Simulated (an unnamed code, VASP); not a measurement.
**Two plane-wave programs on Au**

Contents of INCAR:

```
SYSTEM = Au
ALGO     = Normal         ! electronic algorithm
EDIFF    = 1E-6           ! SCF threshold, eV
EDIFFG   = -0.005         ! ionic threshold
ENCUT    = 600            ! plane-wave cutoff, eV
IBRION   = 2              ! ionic algorithm
ISIF     = 3              ! what is computed and relaxed
ISMEAR   = 0              ! smearing method
LASPH    = .TRUE.         ! aspherical terms in the spheres
LCHARG   = .FALSE.        ! write CHGCAR
LREAL    = .FALSE.        ! projectors in reciprocal space
LWAVE    = .FALSE.        ! write WAVECAR
NELM     = 80             ! most SCF steps
NSW      = 70             ! ionic steps
PREC     = Accurate       ! precision mode
SIGMA    = 0.1            ! smearing width, eV
```

Contents of KPOINTS:

```
k-points
0
G
  18 18 18
  0 0 0
```

The input POSCAR:

```
Au
1.0
    0.0000000000      2.0790566373      2.0790566373
    2.0790566373      0.0000000000      2.0790566373
    2.0790566373      2.0790566373      0.0000000000
Au
1
Direct
    0.0000000000      0.0000000000      0.0000000000
```

Input for the unnamed code:

```yaml
crystal:
  lattice:
    - [0.0, 2.0790566373, 2.0790566373]
    - [2.0790566373, 0.0, 2.0790566373]
    - [2.0790566373, 2.0790566373, 0.0]
  atoms:
    - { symbol: Au, position: [0.0, 0.0, 0.0] }
basis:
  ecutwfc: 420
kpoints:
  mp_grid: { grid: [18, 18, 18] }
hamiltonian:
  xc: lda
scf:
  occupations: { method: gaussian, width: 0.1 }
output:
  forces: true
  stress: true
  eigenvalues: true
  write_density: true
  write_potential: true
  elf: true
  volumetric_format: npy
relax:
  adjacent_minimum: "off"
  f_tol: 0.005
  max_steps: 50
  cell: { stress_tol: 0.05 }
```

Alike in both runs: task relaxation of cell and atoms; functional LDA; k mesh 18 × 18 × 18; occupations gaussian, width 0.1 eV; no spin polarisation.

```csv
,VASP,unnamed code
version,VASP 6.6.1,unnamed code
potentials or method,"VASP PAW LDA potentials, release 64 (Au)","scalar-relativistic, plane waves, PAW"
plane-wave cutoff (eV),600,420
valence electrons in the cell,11,19
```

|  | VASP | unnamed code | unnamed code less VASP |
| --- | --- | --- | --- |
| gap on the k mesh at the Fermi level, each at its own relaxed structure (eV) | none | none | - |
| relaxed volume (Å³/atom) | 16.64 | 16.59 | -0.053 |
| relaxed cell length with the largest relative difference (Å) | 2.866 | 2.863 | -0.0031 |
| energy change over the relaxation (meV/atom) | -54 | -59 | -4.5 |

A gap of «none» marks a metal or a gap that the smearing closes. The two sets of potentials don't hold the same shells in valence.

The runs have no spin-orbit coupling, so splittings on Au are missing. LDA usually gives volumes a few per cent too small. Zero-point motion and thermal expansion aren't in these numbers.

Cost of the runs:

- unnamed code: 21 s of wall time on 1 thread (processor not recorded), started by `dft run input.yaml --threads 1 --pin off --max-ram 2560MiB --backend cpu --events-out ev --progress --plain --runs-dir out`.

Each time is that of a single run on a host shared with other jobs, which can slow it. The unnamed code's time covers its whole relaxation, of 6 steps. The unnamed code was a development build. These times show the scale of the cost.
